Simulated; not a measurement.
# CaZn2As2, a database entry at a rescaled volume

```
As Ca Zn
1.0
     4.16766    0.00000    0.00000
    -2.08383    3.60930    0.00000
     0.00000    0.00000    7.01954
As Ca Zn
2 1 2
Direct
  0.33330 0.66670 0.25830
  0.66670 0.33330 0.74170
  0.00000 0.00000 0.00000
  0.33330 0.66670 0.63030
  0.66670 0.33330 0.36970
```

Single point with r2SCAN, no spin polarisation. Cutoff 500 eV, PAW datasets, 7×7×4 Γ-centred k mesh, fermi-dirac filling (width 0.1 eV).

Question: What does the stress say?

Answer: The pressure is -1.1 GPa (compression positive), so with the atoms held at these fractions the cell would first shrink.

Question: What is the formation energy?

Answer: -0.80 eV an atom against the elements' usual phases (free molecules for gases, crystals otherwise, with no correction for O₂ or N₂), so it is bound against them; other compounds may still compete. Relaxing would lower it.

Question: Give the Bader charges.

Answer: Bader charges in e: Ca +1.45, Zn +0.57, As -1.30. In the mean Ca gives up most and As takes most.

Question: Is there a gap, and of what kind?

Answer: The gap is 0.84 eV, direct at the points sampled.

Question: What do density and ELF say about some of the short contacts?

Answer: As–Zn at 2.53 Å: least valence density 0.37 e/Å³ and ELF 0.38 there. Ca–As at 3.01 Å: least valence density 0.14 e/Å³ and ELF 0.11 there, a closed-shell (ionic or weak) contact. Ca–Zn at 3.54 Å: least valence density 0.06 e/Å³ and ELF 0.04 there. These are pseudo-fields; inside the PAW spheres they differ from the all-electron ones.

Question: Where is the largest force?

Answer: The largest is on As1 (and as large on other atoms): 0.12 eV/Å, components (0.00, 0.00, 0.12). It makes 72° with the line to a nearest neighbour, Zn5 at 2.53 Å.

Origin: a database entry at a rescaled volume.

Run time: the run behind this (5 atoms in its input) took 47 s of wall time on one thread (processor not recorded). The program was a development build.
